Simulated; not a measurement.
SrCo2P2:

```
Sr Co P
1.0
    -1.89700    1.89700    5.80500
     1.89700   -1.89700    5.80500
     1.89700    1.89700   -5.80500
Sr Co P
1 2 2
Direct
  0.00000 0.00000 0.00000
  0.25000 0.75000 0.50000
  0.75000 0.25000 0.50000
  0.64750 0.64750 0.00000
  0.35250 0.35250 0.00000
```

Base run:

* Program: an electronic-structure code
* Functional: PBE
* Potentials or basis: built-in PAW
* Cutoff: 420 eV (not typed: the program's choice for these potentials)
* k mesh: 10 × 10 × 10
* Occupations: fermi-dirac, width 0.05 eV
* Spin: no spin polarisation

Its results: band gap on the k mesh none (metal or under the smearing width); pressure -2.5 GPa; largest force 0.485 eV/Å.

**Question.** The run is repeated on the same cell with these changes: spin from no spin polarisation to collinear spin, ferromagnetic start. What comes out?

**Answer.** Band gap on the k mesh none (metal or under the smearing width); pressure -2.2 GPa; net moment 0.68 μB per cell; site moments Sr +0.00; Co +0.34; P -0.00 μB; largest force 0.614 eV/Å.

Of two timed runs behind this (PBE single point; inputs of 5 atoms), the shorter took 8.9 s of wall time and the longer 28 s, on 2 threads of Arm Neoverse V2. The hosts were shared with other jobs. The program was a development build.
